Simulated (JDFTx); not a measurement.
# Li2O (Fm-3m) in JDFTx: convergence with energy threshold

Aim: find how far energy threshold must go before the results for Li2O settle, at PBEsol. This setting moves, with any that are tied to it; all else stays.

Program: JDFTx 1.7.0 (patched build). These are calculated values, not measurements. Logs are shortened: lines on timing, memory, paths and dates and some standing lists are left out, and cuts for length are marked. The log counts tension as positive stress, the text compression.

**1. The structure**

The structure is cubic, space group Fm-3m (No. 225). The conventional cell has a = 4.654 Å, b = 4.654 Å, c = 4.654 Å, α = 90.00°, β = 90.00°, γ = 90.00°. Around O (site symmetry m-3m) lie 8 Li at 2.02 Å. Around Li (site symmetry -43m) lie 4 O at 2.02 Å.

The cell comes from a database or a generator and needn't be the stable form of this composition.

**2. With energy threshold 0.001 Ha**

Li2O.in

```
lattice \
    0.0000000000     4.3971175137     4.3971175137 \
    4.3971175137     0.0000000000     4.3971175137 \
    4.3971175137     4.3971175137     0.0000000000
coords-type Cartesian
ion O      0.0000000000     0.0000000000     0.0000000000 1
ion Li     2.1985587568     2.1985587568     2.1985587568 1
ion Li     6.5956762705     6.5956762705     6.5956762705 1

ion-species pseudo/O.upf
ion-species pseudo/Li.upf
elec-cutoff 42 336
elec-ex-corr gga-PBEsol
kpoint-folding 10 10 10
elec-smearing Fermi 0.0018374661
elec-n-bands 11
electronic-SCF nIterations 100 energyDiffThreshold 0.001
electronic-minimize nIterations 30 energyDiffThreshold 1e-7
forces-output-coords Cartesian

dump-name run.$VAR
dump End Ecomponents EigStats BandEigs Kpoints Forces Stress
```

Potentials or basis: PseudoDojo-SR-PBEsol-0.4.1-standard with smoothed tails.

Launch:

```sh
jdftx -c 1 -i Li2O.in -o Li2O.out
```

Run time: 35 s. Hardware: 1 thread of Arm Neoverse V2, shared host; peak memory 0.11 GiB.

Results:

```yaml
Free_energy: -827.7050 eV
Pressure: -4.4 GPa
Band_gap_on_the_k_mesh: 4.81 eV, indirect (least direct gap 5.01 eV)
Loewdin_charges: O -1.27; Li +0.72 e
```

**3. With energy threshold 0.0001 Ha**

Edit Li2O.in of step 2 so:

```diff
@@ -16,3 +16,3 @@
 elec-n-bands 11
-electronic-SCF nIterations 100 energyDiffThreshold 0.001
+electronic-SCF nIterations 100 energyDiffThreshold 0.0001
 electronic-minimize nIterations 30 energyDiffThreshold 1e-7
```

Potentials or basis: PseudoDojo-SR-PBEsol-0.4.1-standard with smoothed tails.

Launch:

```sh
jdftx -c 1 -i Li2O.in -o Li2O.out
```

Run time: 35 s. Hardware: 1 thread of Arm Neoverse V2, shared host; peak memory 0.11 GiB.

Results:

```
Free energy            : -827.7050 eV
Pressure               : -4.4 GPa
Band gap on the k mesh : 4.81 eV, indirect (least direct gap 5.01 eV)
Loewdin charges        : O -1.27; Li +0.72 e
```

**4. With energy threshold 1e-05 Ha**

Edit Li2O.in of step 3 so:

```diff
@@ -16,3 +16,3 @@
 elec-n-bands 11
-electronic-SCF nIterations 100 energyDiffThreshold 0.0001
+electronic-SCF nIterations 100 energyDiffThreshold 1e-05
 electronic-minimize nIterations 30 energyDiffThreshold 1e-7
```

Launch:

```sh
jdftx -c 1 -i Li2O.in -o Li2O.out
```

It took 35 s on 1 thread of Arm Neoverse V2, shared host; peak memory 0.11 GiB.

What came out:

| Item | Value |
| --- | --- |
| Free energy | -827.7050 eV |
| Pressure | -4.4 GPa |
| Band gap on the k mesh | 4.81 eV, indirect (least direct gap 5.01 eV) |
| Loewdin charges | O -1.27; Li +0.72 e |

**5. With energy threshold 1e-06 Ha**

Edit Li2O.in of step 4 so:

```diff
@@ -16,3 +16,3 @@
 elec-n-bands 11
-electronic-SCF nIterations 100 energyDiffThreshold 1e-05
+electronic-SCF nIterations 100 energyDiffThreshold 1e-06
 electronic-minimize nIterations 30 energyDiffThreshold 1e-7
```

Launch:

```sh
jdftx -c 1 -i Li2O.in -o Li2O.out
```

It took 40 s on 1 thread of Arm Neoverse V2, shared host; peak memory 0.11 GiB.

Results:

```
Free energy            : -827.7050 eV
Pressure               : -3.8 GPa
Band gap on the k mesh : 4.81 eV, indirect (least direct gap 5.01 eV)
Loewdin charges        : O -1.27; Li +0.72 e
```

**6. With energy threshold 1e-07 Ha**

Edit Li2O.in of step 5 so:

```diff
@@ -16,3 +16,3 @@
 elec-n-bands 11
-electronic-SCF nIterations 100 energyDiffThreshold 1e-06
+electronic-SCF nIterations 100 energyDiffThreshold 1e-07
 electronic-minimize nIterations 30 energyDiffThreshold 1e-7
```

Potentials or basis: PseudoDojo-SR-PBEsol-0.4.1-standard with smoothed tails.

Launch:

```sh
jdftx -c 1 -i Li2O.in -o Li2O.out
```

It took 42 s on 1 thread of Arm Neoverse V2, shared host; peak memory 0.11 GiB.

The run converged. Its results:

| Quantity | Value |
| --- | --- |
| Free energy | -827.7050 eV |
| Pressure | -3.8 GPa |
| Band gap on the k mesh | 4.81 eV, indirect (least direct gap 5.01 eV) |
| Loewdin charges | O -1.27; Li +0.72 e |

**7. With energy threshold 1e-08 Ha**

Edit Li2O.in of step 6 so:

```diff
@@ -16,3 +16,3 @@
 elec-n-bands 11
-electronic-SCF nIterations 100 energyDiffThreshold 1e-07
+electronic-SCF nIterations 100 energyDiffThreshold 1e-08
 electronic-minimize nIterations 30 energyDiffThreshold 1e-7
```

Launch:

```sh
jdftx -c 1 -i Li2O.in -o Li2O.out
```

Run time: 45 s. Hardware: 1 thread of Arm Neoverse V2, shared host; peak memory 0.11 GiB.

It converged, with:

```
Free energy            : -827.7050 eV
Pressure               : -3.8 GPa
Band gap on the k mesh : 4.81 eV, indirect (least direct gap 5.01 eV)
Loewdin charges        : O -1.27; Li +0.72 e
```

**8. With energy threshold 1e-10 Ha**

Edit Li2O.in of step 7 so:

```diff
@@ -16,3 +16,3 @@
 elec-n-bands 11
-electronic-SCF nIterations 100 energyDiffThreshold 1e-08
+electronic-SCF nIterations 100 energyDiffThreshold 1e-10
 electronic-minimize nIterations 30 energyDiffThreshold 1e-7
```

Potentials or basis: PseudoDojo-SR-PBEsol-0.4.1-standard with smoothed tails.

Launch:

```sh
jdftx -c 1 -i Li2O.in -o Li2O.out
```

The log of the run:

```text
*************** JDFTx 1.7.0 (patched build) ***************

Input parsed successfully to the following command list (including defaults):
[... the input with its defaults ...]

---------- Setting up symmetries ----------

Found 48 point-group symmetries of the bravais lattice
Found 48 space-group symmetries with basis
Applied RMS atom displacement 4.08246e-11 bohrs to make symmetries exact.

---------- Initializing the Grid ----------
R =
[            0      4.39712      4.39712  ]
[      4.39712            0      4.39712  ]
[      4.39712      4.39712            0  ]
unit cell volume = 170.033
G =
[  -0.714466   0.714466   0.714466  ]
[   0.714466  -0.714466   0.714466  ]
[   0.714466   0.714466  -0.714466  ]
Minimum fftbox size, Smin = [  52  52  52  ]
Chosen fftbox size, S = [  54  54  54  ]

---------- Initializing tighter grid for wavefunction operations ----------
R =
[            0      4.39712      4.39712  ]
[      4.39712            0      4.39712  ]
[      4.39712      4.39712            0  ]
unit cell volume = 170.033
G =
[  -0.714466   0.714466   0.714466  ]
[   0.714466  -0.714466   0.714466  ]
[   0.714466   0.714466  -0.714466  ]
Minimum fftbox size, Smin = [  40  40  40  ]
Chosen fftbox size, S = [  40  40  40  ]

---------- Exchange Correlation functional ----------
Initalized PBEsol GGA exchange.
Initalized PBEsol GGA correlation.

---------- Setting up pseudopotentials ----------
Width of ionic core gaussian charges (only for fluid interactions / plotting) set to 0

Reading pseudopotential file 'pseudo/O.upf':
  'O' pseudopotential, 'PBESOL' functional
  Generated using ONCVPSP code by D. R. Hamann
  6 valence electrons, 2 orbitals, 5 projectors, 936 radial grid points, with lMax = 2
    2S    l: 0   occupation:  2.0   eigenvalue: -0.874950
    2P    l: 1   occupation:  4.0   eigenvalue: -0.329796
  Core radius for overlap checks: 1.39 bohrs.

Reading pseudopotential file 'pseudo/Li.upf':
  'Li' pseudopotential, 'PBESOL' functional
  Generated using ONCVPSP code by D. R. Hamann
  3 valence electrons, 2 orbitals, 4 projectors, 1001 radial grid points, with lMax = 1
    1S    l: 0   occupation:  2.0   eigenvalue: -1.887917
    2S    l: 0   occupation:  1.0   eigenvalue: -0.103704
  Core radius for overlap checks: 1.34 bohrs.

Initialized 2 species with 3 total atoms.

Folded 1 k-points by 10x10x10 to 1000 k-points.

---------- Setting up k-points, bands, fillings ----------
Reduced to 47 k-points under symmetry.
Computing the number of bands and number of electrons
Calculating initial fillings.
nElectrons:  12.000000   nBands: 11   nStates: 47

----- Setting up reduced wavefunction bases (one per k-point) -----
average nbasis = 2209.901 , ideal nbasis = 2210.559

---------- Setting up ewald sum ----------
Optimum gaussian width for ewald sums = 1.866595 bohr.
Real space sum over 1331 unit cells with max indices [  5  5  5  ]
Reciprocal space sum over 3375 terms with max indices [  7  7  7  ]

---------- Allocating electronic variables ----------
Initializing wave functions:  linear combination of atomic orbitals
Note: number of bands (11) exceeds available atomic orbitals (8)
O pseudo-atom occupations:   s ( 2 )  p ( 4 )
Li pseudo-atom occupations:   s ( 2 1 )
	FillingsUpdate:  mu: +0.395324845  nElectrons: 12.000000
LCAOMinimize: Iter:   0  F: -30.1838498737547098  |grad|_K:  1.053e-02  alpha:  1.000e+00
	FillingsUpdate:  mu: +0.271215132  nElectrons: 12.000000
LCAOMinimize: Iter:   1  F: -30.3255375815174801  |grad|_K:  3.135e-03  alpha:  3.098e-01  linmin: -3.624e-01  cgtest:  8.579e-01
LCAOMinimize: Encountered beta<0, resetting CG.
[... 9 lines of inner loops ...]
LCAOMinimize: Iter:   6  F: -30.3363609587122127  |grad|_K:  1.903e-07  alpha:  9.036e-01  linmin: -2.375e-04  cgtest:  3.620e-02
	FillingsUpdate:  mu: +0.252095711  nElectrons: 12.000000
LCAOMinimize: Iter:   7  F: -30.3363609587539500  |grad|_K:  2.945e-08  alpha:  4.005e-01  linmin:  2.392e-03  cgtest: -1.759e-02
LCAOMinimize: Converged (|Delta F|<1.000000e-06 for 2 iters).

-------- Electronic minimization -----------
Will mix electronic density at each iteration.
	FillingsUpdate:  mu: +0.252095711  nElectrons: 12.000000
	FillingsUpdate:  mu: +0.216123322  nElectrons: 12.000000
SCF: Cycle:  0   F: -30.380141377058852   dF: -4.378e-02   |Residual|: 1.872e-01   |deigs|: 4.013e-01
	FillingsUpdate:  mu: +0.215976872  nElectrons: 12.000000
SCF: Cycle:  1   F: -30.414910011285585   dF: -3.477e-02   |Residual|: 5.001e-02   |deigs|: 3.687e-02
	FillingsUpdate:  mu: +0.216810415  nElectrons: 12.000000
SCF: Cycle:  2   F: -30.417584454089596   dF: -2.674e-03   |Residual|: 8.892e-03   |deigs|: 7.700e-03
	FillingsUpdate:  mu: +0.218727185  nElectrons: 12.000000
SCF: Cycle:  3   F: -30.417589306498829   dF: -4.852e-06   |Residual|: 3.098e-03   |deigs|: 1.889e-03
	FillingsUpdate:  mu: +0.218952301  nElectrons: 12.000000
SCF: Cycle:  4   F: -30.417596074788335   dF: -6.768e-06   |Residual|: 6.557e-04   |deigs|: 4.548e-04
	FillingsUpdate:  mu: +0.219176690  nElectrons: 12.000000
SCF: Cycle:  5   F: -30.417596423106605   dF: -3.483e-07   |Residual|: 1.859e-04   |deigs|: 2.113e-04
	FillingsUpdate:  mu: +0.219167704  nElectrons: 12.000000
SCF: Cycle:  6   F: -30.417596444279315   dF: -2.117e-08   |Residual|: 9.263e-05   |deigs|: 1.065e-04
	FillingsUpdate:  mu: +0.219174327  nElectrons: 12.000000
SCF: Cycle:  7   F: -30.417596449614908   dF: -5.336e-09   |Residual|: 1.968e-05   |deigs|: 9.779e-05
	FillingsUpdate:  mu: +0.219175793  nElectrons: 12.000000
SCF: Cycle:  8   F: -30.417596450272306   dF: -6.574e-10   |Residual|: 7.109e-06   |deigs|: 1.040e-04
	FillingsUpdate:  mu: +0.219176108  nElectrons: 12.000000
SCF: Cycle:  9   F: -30.417596450314939   dF: -4.263e-11   |Residual|: 2.059e-06   |deigs|: 9.722e-05
	FillingsUpdate:  mu: +0.219176144  nElectrons: 12.000000
SCF: Cycle: 10   F: -30.417596450317745   dF: -2.807e-12   |Residual|: 8.872e-07   |deigs|: 8.825e-05
SCF: Converged (|Delta E|<1.000000e-10 for 2 iters).

Setting wave functions to eigenvectors of Hamiltonian

# Stress tensor in Cartesian coordinates [Eh/a0^3]:
[  0.000129637            0            0  ]
[            0  0.000129637            0  ]
[            0            0  0.000129637  ]

# Ionic positions in cartesian coordinates:
ion O  -0.000000000033333  -0.000000000033333  -0.000000000033333 1
ion Li   2.198558756816666   2.198558756816666   2.198558756816666 1
ion Li   6.595676270516667   6.595676270516666   6.595676270516666 1

# Forces in Cartesian coordinates:
force O  -0.000000000000000  -0.000000000000000   0.000000000000000 1
force Li   0.000000000000000  -0.000000000000000   0.000000000000000 1
force Li   0.000000000000000  -0.000000000000000   0.000000000000000 1

# Energy components:
   Eewald =      -18.4744399461134101
       EH =        7.5194592576569503
     Eloc =      -22.3921764085439037
      Enl =      -11.6323827862242410
      Exc =       -7.4981369371878479
 Exc_core =        0.4999160379463292
       KE =       21.5601643321483820
-------------------------------------
     Etot =      -30.4175964503177454
       TS =        0.0000000000000003
-------------------------------------
        F =      -30.4175964503177454

IonicMinimize: Iter:   0  F: -30.417596450317745  |grad|_K:  5.672e-36
IonicMinimize: Converged (|grad|_K<1.000000e-04).

#--- Lowdin population analysis ---
# oxidation-state O -1.275
# oxidation-state Li +0.717 +0.717

Dumping 'run.eigStats' ...
	eMin: -1.462167 at state 0 ( [ +0.000000 +0.000000 +0.000000 ] spin 0 )
	HOMO: +0.093294 at state 0 ( [ +0.000000 +0.000000 +0.000000 ] spin 0 )
	mu  : +0.219176
	LUMO: +0.270018 at state 30 ( [ +0.000000 +0.500000 +0.500000 ] spin 0 )
	eMax: +0.779261 at state 0 ( [ +0.000000 +0.000000 +0.000000 ] spin 0 )
	HOMO-LUMO gap: +0.176724
	Optical gap  : +0.184237 at state 0 ( [ +0.000000 +0.000000 +0.000000 ] spin 0 )
Done!
[note: mu as printed may lie anywhere between the filled and the empty levels]
```

Wall time 50 s (1 thread of Arm Neoverse V2, shared host); peak memory 0.11 GiB.

Results:

* Free energy: -827.7050 eV
* Pressure: -3.8 GPa
* Band gap on the k mesh: 4.81 eV, indirect (least direct gap 5.01 eV)
* Loewdin charges: O -1.27; Li +0.72 e

**9. Summary**

| energy threshold | energy less the tightest run, at zero smearing (meV/atom) | pressure (GPa) | SCF cycles | CPU time (s) | peak memory (GiB) |
| --- | --- | --- | --- | --- | --- |
| 0.001 Ha | 0.00 | -4.39 | 5 | 35 | 0.11 |
| 0.0001 Ha | 0.00 | -4.39 | 5 | 35 | 0.11 |
| 1e-05 Ha | 0.00 | -4.39 | 5 | 35 | 0.11 |
| 1e-06 Ha | 0.00 | -3.84 | 7 | 40 | 0.11 |
| 1e-07 Ha | 0.00 | -3.82 | 8 | 42 | 0.11 |
| 1e-08 Ha | 0.00 | -3.81 | 9 | 45 | 0.11 |
| 1e-10 Ha | 0.00 | -3.81 | 11 | 50 | 0.11 |

Against the tightest run, the energy stays within 1 meV/atom from 0.001 Ha on; the pressure stays within 0.1 GPa from 1e-06 Ha on. The tightest run that finished is the yardstick and may itself not be fully converged.
